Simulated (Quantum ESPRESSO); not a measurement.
# CsH (Fm-3m) in Quantum ESPRESSO: notebook

Runs on CsH. Level: LDA. Tasks: phonons.

All numbers are computed with Quantum ESPRESSO 7.5; they aren't measurements. Logs are shortened: lines on timing, memory, paths and dates and some standing lists are left out, and cuts for length are marked.

### Step 1. The crystal as given

Symmetry: Fm-3m, No. 225, cubic system. The conventional cell has a = 6.376 Å, b = 6.376 Å, c = 6.376 Å, α = 90.00°, β = 90.00°, γ = 90.00°. Cs (site symmetry m-3m) has 6 H at 3.19 Å as nearest neighbours. H (site symmetry m-3m) is surrounded by 6 Cs at 3.19 Å.

### Step 2. Phonons, LDA

pw.in

```
&CONTROL
  calculation = 'scf'
  prefix = 'pwscf'
  outdir = './tmp'
  pseudo_dir = './pseudo'
  tprnfor = .true.
  tstress = .true.
  disk_io = 'low'
/
&SYSTEM
  ibrav = 0
  nat = 2
  ntyp = 2
  ecutwfc = 45
  ecutrho = 360
  nbnd = 10
  occupations = 'smearing'
  smearing = 'fd'
  degauss = 0.00367493
/
&ELECTRONS
  conv_thr = 4d-10
  electron_maxstep = 120
  mixing_beta = 0.5
/
ATOMIC_SPECIES
Cs   132.9055 cs_lda_v1.uspp.F.UPF
H      1.0080 h_lda_v1.4.uspp.F.UPF
CELL_PARAMETERS angstrom
   0.0000000000    3.1880000000    3.1880000000
   3.1880000000    0.0000000000    3.1880000000
   3.1880000000    3.1880000000    0.0000000000
ATOMIC_POSITIONS crystal
Cs     0.0000000000    0.0000000000    0.0000000000
H      0.5000000000    0.5000000000    0.5000000000
K_POINTS automatic
4 4 4 1 1 1
```

relax.in

```
&CONTROL
  calculation = 'vc-relax'
  prefix = 'pwscf'
  outdir = './tmp'
  pseudo_dir = './pseudo'
  tprnfor = .true.
  tstress = .true.
  disk_io = 'low'
  nstep = 40
  forc_conv_thr = 0.0001
  etot_conv_thr = 1d-06
/
&SYSTEM
  ibrav = 0
  nat = 2
  ntyp = 2
  ecutwfc = 45
  ecutrho = 360
  nbnd = 10
  occupations = 'smearing'
  smearing = 'fd'
  degauss = 0.00367493
/
&ELECTRONS
  conv_thr = 4d-10
  electron_maxstep = 120
  mixing_beta = 0.5
/
&IONS
  ion_dynamics = 'bfgs'
/
&CELL
  cell_dynamics = 'bfgs'
  press = 0
  press_conv_thr = 0.2
/
ATOMIC_SPECIES
Cs   132.9055 cs_lda_v1.uspp.F.UPF
H      1.0080 h_lda_v1.4.uspp.F.UPF
CELL_PARAMETERS angstrom
   0.0000000000    3.1880000000    3.1880000000
   3.1880000000    0.0000000000    3.1880000000
   3.1880000000    3.1880000000    0.0000000000
ATOMIC_POSITIONS crystal
Cs     0.0000000000    0.0000000000    0.0000000000
H      0.5000000000    0.5000000000    0.5000000000
K_POINTS automatic
4 4 4 1 1 1
```

gamma.in

```
&CONTROL
  calculation = 'bands'
  prefix = 'pwscf'
  outdir = './tmp'
  pseudo_dir = './pseudo'
  disk_io = 'low'
  verbosity = 'high'
/
&SYSTEM
  ibrav = 0
  nat = 2
  ntyp = 2
  ecutwfc = 45
  ecutrho = 360
  nbnd = 10
  occupations = 'smearing'
  smearing = 'fd'
  degauss = 0.00367493
/
&ELECTRONS
  conv_thr = 1d-08
  electron_maxstep = 120
  mixing_beta = 0.5
  diago_full_acc = .true.
  startingwfc = 'random'
/
ATOMIC_SPECIES
Cs   132.9055 cs_lda_v1.uspp.F.UPF
H      1.0080 h_lda_v1.4.uspp.F.UPF
CELL_PARAMETERS angstrom
   0.0000000000    3.0414081357    3.0414081357
   3.0414081357    0.0000000000    3.0414081357
   3.0414081357    3.0414081357    0.0000000000
ATOMIC_POSITIONS crystal
Cs     0.0000000000    0.0000000000    0.0000000000
H      0.5000000000    0.5000000000    0.5000000000
K_POINTS crystal
1
0.0 0.0 0.0 1
```

scf2.in

```
&CONTROL
  calculation = 'scf'
  prefix = 'pwscf'
  outdir = './tmp'
  pseudo_dir = './pseudo'
  tprnfor = .true.
  tstress = .true.
  disk_io = 'low'
/
&SYSTEM
  ibrav = 0
  nat = 2
  ntyp = 2
  ecutwfc = 45
  ecutrho = 360
  nbnd = 10
  occupations = 'fixed'
/
&ELECTRONS
  conv_thr = 1d-13
  electron_maxstep = 120
  mixing_beta = 0.5
  startingpot = 'file'
/
ATOMIC_SPECIES
Cs   132.9055 cs_lda_v1.uspp.F.UPF
H      1.0080 h_lda_v1.4.uspp.F.UPF
CELL_PARAMETERS angstrom
   0.0000000000    3.0414081357    3.0414081357
   3.0414081357    0.0000000000    3.0414081357
   3.0414081357    3.0414081357    0.0000000000
ATOMIC_POSITIONS crystal
Cs     0.0000000000    0.0000000000    0.0000000000
H      0.5000000000    0.5000000000    0.5000000000
K_POINTS automatic
4 4 4 1 1 1
```

ph.in

```
phonons of CsH
&INPUTPH
  prefix = 'pwscf'
  outdir = './tmp'
  tr2_ph = 1d-18
  fildyn = 'dyn'
  niter_ph = 90
  alpha_mix(1) = 0.7
  epsil = .true.
/
0.0000000000 0.0000000000 0.0000000000
```

dynmat.in

```
&INPUT
  fildyn = 'dyn'
  asr = 'crystal'
  lperm = .true.
  filout = 'dynmat.disp'
  fileig = 'dynmat.eig'
/
```

dynmat_lo.in

```
&INPUT
  fildyn = 'dyn'
  asr = 'crystal'
  filout = 'dynmat_lo.disp'
  fileig = 'dynmat_lo.eig'
  q(1) = 0
  q(2) = 0
  q(3) = 1
/
```

Potentials or basis: GBRV 1.5 LDA.

Run with:

```
OMP_NUM_THREADS=1 pw.x -in pw.in > pw.out
OMP_NUM_THREADS=1 pw.x -in relax.in > relax.out
OMP_NUM_THREADS=1 pw.x -in gamma.in > gamma.out
OMP_NUM_THREADS=1 pw.x -in scf2.in > scf2.out
OMP_NUM_THREADS=1 ph.x -in ph.in > ph.out
OMP_NUM_THREADS=1 dynmat.x -in dynmat.in > dynmat.out
OMP_NUM_THREADS=1 dynmat.x -in dynmat_lo.in > dynmat_lo.out
```

pw.out:

```text
This program is part of the open-source Quantum ESPRESSO suite
     for quantum simulation of materials; please cite
[... 9 lines left out ...]
     --------------------
     sticks:   dense  smooth     PW     G-vecs:    dense   smooth      PW
     Sum        1801     913    265                50557    17933    2891

     Using Slab Decomposition

     bravais-lattice index     =            0
     lattice parameter (alat)  =       8.5199  a.u.
     unit-cell volume          =     437.3021 (a.u.)^3
     number of atoms/cell      =            2
     number of atomic types    =            2
     number of electrons       =        10.00
     number of Kohn-Sham states=           10
     kinetic-energy cutoff     =      45.0000  Ry
     charge density cutoff     =     360.0000  Ry
     scf convergence threshold =      4.0E-10
     mixing beta               =       0.5000
     number of iterations used =            8  plain     mixing
     Exchange-correlation=  SLA  PZ   NOGX NOGC
                           (   1   1   0   0   0   0   0)

     celldm(1)=   8.519854  celldm(2)=   0.000000  celldm(3)=   0.000000
     celldm(4)=   0.000000  celldm(5)=   0.000000  celldm(6)=   0.000000

[... 8 lines left out ...]
               b(3) = (  0.707107  0.707107 -0.707107 )

     PseudoPot. # 1 for Cs read from file:
     cs_lda_v1.uspp.F.UPF
     Pseudo is Ultrasoft + core correction, Zval =  9.0
     Generated by new atomic code, or converted to UPF format
     Using radial grid of  905 points,  6 beta functions with:
                l(1) =   0
                l(2) =   0
                l(3) =   1
                l(4) =   1
                l(5) =   2
                l(6) =   2
     Q(r) pseudized with  6 coefficients,  rinner =    1.500   1.500   1.500
                                                       1.500   1.500

     PseudoPot. # 2 for H  read from file:
     h_lda_v1.4.uspp.F.UPF
     Pseudo is Ultrasoft, Zval =  1.0
     Generated by new atomic code, or converted to UPF format
     Using radial grid of  615 points,  2 beta functions with:
                l(1) =   0
                l(2) =   0
     Q(r) pseudized with  8 coefficients,  rinner =    0.700

     atomic species   valence    mass     pseudopotential
     Cs                9.00   132.90550     Cs( 1.00)
     H                 1.00     1.00800     H ( 1.00)

     48 Sym. Ops., with inversion, found

   Cartesian axes

     site n.     atom                  positions (alat units)
         1        Cs     tau(   1) = (   0.0000000   0.0000000   0.0000000  )
         2        H      tau(   2) = (   0.7071068   0.7071068   0.7071068  )

     number of k points=    10  Fermi-Dirac smearing, width (Ry)=  0.0037
                       cart. coord. in units 2pi/alat
        k(    1) = (   0.0883883   0.0883883   0.0883883), wk =   0.0625000
        k(    2) = (   0.2651650   0.2651650  -0.0883883), wk =   0.1875000
        k(    3) = (  -0.2651650  -0.2651650   0.4419417), wk =   0.1875000
        k(    4) = (  -0.0883883  -0.0883883   0.2651650), wk =   0.1875000
        k(    5) = (   0.4419417   0.0883883   0.0883883), wk =   0.1875000
        k(    6) = (  -0.0883883  -0.4419417   0.6187184), wk =   0.3750000
        k(    7) = (   0.0883883  -0.2651650   0.4419417), wk =   0.3750000
        k(    8) = (  -0.6187184   0.0883883   0.0883883), wk =   0.1875000
        k(    9) = (   0.2651650   0.2651650   0.2651650), wk =   0.0625000
        k(   10) = (  -0.2651650  -0.2651650   0.7954951), wk =   0.1875000

     Dense  grid:    50557 G-vectors     FFT dimensions: (  54,  54,  54)

     Smooth grid:    17933 G-vectors     FFT dimensions: (  40,  40,  40)

     Initial potential from superposition of free atoms

     starting charge       9.9682, renormalised to      10.0000
     Starting wfcs are   14 randomized atomic wfcs

     Self-consistent Calculation

     iteration #  1     ecut=    45.00 Ry     beta= 0.50
     Davidson diagonalization with overlap
     ethr =  1.00E-02,  avg # of iterations =  3.8

     total energy              =     -64.18576774 Ry
     estimated scf accuracy    <       0.15712492 Ry

     iteration #  2     ecut=    45.00 Ry     beta= 0.50
     Davidson diagonalization with overlap
     ethr =  1.57E-03,  avg # of iterations =  1.7

     total energy              =     -64.20754602 Ry
     estimated scf accuracy    <       0.00351445 Ry

     iteration #  3     ecut=    45.00 Ry     beta= 0.50
     Davidson diagonalization with overlap
     ethr =  3.51E-05,  avg # of iterations =  4.6

     total energy              =     -64.20818060 Ry
     estimated scf accuracy    <       0.00051814 Ry

     iteration #  4     ecut=    45.00 Ry     beta= 0.50
     Davidson diagonalization with overlap
     ethr =  5.18E-06,  avg # of iterations =  3.0

     total energy              =     -64.20820825 Ry
     estimated scf accuracy    <       0.00002419 Ry

     iteration #  5     ecut=    45.00 Ry     beta= 0.50
     Davidson diagonalization with overlap
     ethr =  2.42E-07,  avg # of iterations =  3.1

     total energy              =     -64.20821756 Ry
     estimated scf accuracy    <       0.00000734 Ry

     iteration #  6     ecut=    45.00 Ry     beta= 0.50
     Davidson diagonalization with overlap
     ethr =  7.34E-08,  avg # of iterations =  2.0

     total energy              =     -64.20821922 Ry
     estimated scf accuracy    <       0.00000003 Ry

     iteration #  7     ecut=    45.00 Ry     beta= 0.50
     Davidson diagonalization with overlap
     ethr =  2.89E-10,  avg # of iterations =  6.7

     total energy              =     -64.20821951 Ry
     estimated scf accuracy    <          7.0E-09 Ry

     iteration #  8     ecut=    45.00 Ry     beta= 0.50
     Davidson diagonalization with overlap
     ethr =  7.01E-11,  avg # of iterations =  2.5

     End of self-consistent calculation

          k = 0.0884 0.0884 0.0884 (  2193 PWs)   bands (ev):

   -18.3873  -4.9288  -4.7961  -4.7961   1.4946   7.5764   8.2298   8.2298
     8.5686   9.5866

          k = 0.2652 0.2652-0.0884 (  2213 PWs)   bands (ev):

   -18.3427  -5.3555  -4.9455  -4.8354   2.3969   6.2090   7.3547   8.2045
     9.2748   9.7238

          k =-0.2652-0.2652 0.4419 (  2236 PWs)   bands (ev):

   -18.3162  -5.5952  -4.9563  -4.9065   2.8981   5.4025   7.5642   7.9449
     9.8385  11.4004

          k =-0.0884-0.0884 0.2652 (  2227 PWs)   bands (ev):

   -18.3613  -5.1637  -4.8686  -4.8563   1.9775   6.8661   7.4234   8.4477
     8.9499   9.4948

          k = 0.4419 0.0884 0.0884 (  2229 PWs)   bands (ev):

   -18.3245  -5.3800  -4.9956  -4.9686   2.2280   6.4440   7.0746   9.0226
     9.4264  10.5098

          k =-0.0884-0.4419 0.6187 (  2234 PWs)   bands (ev):

   -18.2982  -5.4133  -5.2199  -5.0357   2.3766   6.4674   7.2815   8.5711
    10.3315  11.1405

          k = 0.0884-0.2652 0.4419 (  2227 PWs)   bands (ev):

   -18.3165  -5.4604  -5.0727  -4.9253   2.5846   6.0863   7.0894   8.3930
     9.7340  10.6893

          k =-0.6187 0.0884 0.0884 (  2231 PWs)   bands (ev):

   -18.2985  -5.4821  -5.1114  -5.0376   2.0606   6.1589   7.9174   9.8439
     9.9614  11.5696

          k = 0.2652 0.2652 0.2652 (  2229 PWs)   bands (ev):

   -18.3316  -5.5399  -4.8646  -4.8646   2.7625   5.4990   7.8223   7.8223
     9.3454  10.5653

          k =-0.2652-0.2652 0.7955 (  2235 PWs)   bands (ev):

   -18.3056  -5.4697  -5.1852  -4.9367   2.6499   5.9831   7.3170   8.4439
    10.2369  10.4845

     the Fermi energy is     4.3304 ev

!    total energy              =     -64.20821951 Ry
     estimated scf accuracy    <          1.7E-10 Ry
     smearing contrib. (-TS)   =      -0.00000000 Ry
     internal energy E=F+TS    =     -64.20821951 Ry

     The total energy is F=E-TS. E is the sum of the following terms:
     one-electron contribution =      -6.97485378 Ry
     hartree contribution      =       6.40609485 Ry
     xc contribution           =     -30.80873856 Ry
     ewald contribution        =     -32.83072202 Ry

     convergence has been achieved in   8 iterations

     Forces acting on atoms (cartesian axes, Ry/au):

     atom    1 type  1   force =    -0.00000000   -0.00000000    0.00000000
     atom    2 type  2   force =    -0.00000000   -0.00000000    0.00000000

     Total force =     0.000000     Total SCF correction =     0.000000

     Computing stress (Cartesian axis) and pressure

          total   stress  (Ry/bohr**3)                   (kbar)     P=      -13.05
  -0.00008874   0.00000000   0.00000000          -13.05        0.00        0.00
   0.00000000  -0.00008874  -0.00000000            0.00      -13.05       -0.00
   0.00000000   0.00000000  -0.00008874            0.00        0.00      -13.05

=------------------------------------------------------------------------------=
   JOB DONE.
=------------------------------------------------------------------------------=
```

It took 2.2 min on 1 thread of Intel Xeon Platinum 8488C (Sapphire Rapids), shared host; peak memory 0.22 GiB.

What came out:

| Property | Result |
| --- | --- |
| Free energy | -873.6355 eV |
| Relaxed volume | 28.13 Å³/atom |
| Relaxed cell | a = 4.301 Å, b = 4.301 Å, c = 4.301 Å, α = 60.00°, β = 60.00°, γ = 60.00° |
| Space group after relaxing (to 0.05 Å) | Fm-3m (No. 225) |
| Pressure after relaxing | 0.0 GPa |
| Electronic dielectric tensor (diagonal) | 3.50 |
| Born charges (mean of the diagonal) | Cs +1.15; H -1.13 e |
| Highest phonon frequency at Γ, LO-TO splitting left out | 458 cm⁻¹ |
| Static dielectric tensor (diagonal) | 8.93 |

Step by step:
```tsv
step	energy change (eV)	largest force (eV/Å)	pressure (GPa)	volume (Å³)
1	0.0000	0.0000	-1.31	64.80
2	-0.0034	0.0000	-1.26	64.37
3	-0.0083	0.0000	-1.19	63.73
4	-0.0150	0.0000	-1.07	62.77
5	-0.0236	0.0000	-0.89	61.36
6	-0.0330	0.0000	-0.57	59.28
7	-0.0384	0.0000	0.00	56.25
8	-0.0384	0.0000	0.00	56.27
```

Final structure:
```xyz
2
Lattice="0.0000 3.0414 3.0414 3.0414 0.0000 3.0414 3.0414 3.0414 0.0000" Properties=species:S:1:pos:R:3 pbc="T T T"
Cs    0.0000    0.0000    0.0000
H     3.0414    3.0414    3.0414
```

Phonon frequencies in cm⁻¹ (negative: imaginary):
```csv
q point,frequencies
"(0.000, 0.000, 0.000)",-5 -5 -5 458 458 458
```

Electronic dielectric tensor:
```
3.50 0.00 0.00
0.00 3.50 0.00
0.00 0.00 3.50
```

Born effective charge tensors (e):
atom 1, Cs
```
1.15 0.00 0.00
0.00 1.15 0.00
0.00 0.00 1.15
```
atom 2, H
```
-1.13  0.00  0.00
 0.00 -1.13  0.00
 0.00  0.00 -1.13
```

Optical modes at Γ, degenerate ones joined, polar ones without the macroscopic field:
| cm⁻¹ | components | symmetry | active in | IR intensity, summed ((D/Å)²/amu) |
| --- | --- | --- | --- | --- |
| 457 | 3 | T1u | IR | 89.57 |

Zone-centre frequencies without and with the macroscopic field along z (cm⁻¹):
```tsv
	optical modes in rising order
without	457 457 457
with the field	457 457 729
```

Static dielectric tensor, electrons and zone-centre modes:
```
8.93 0.00 0.00
0.00 8.93 0.00
0.00 0.00 8.93
```

The run has no spin-orbit coupling, so splittings on Cs are missing.

(Part 1 of 3 ends here.)
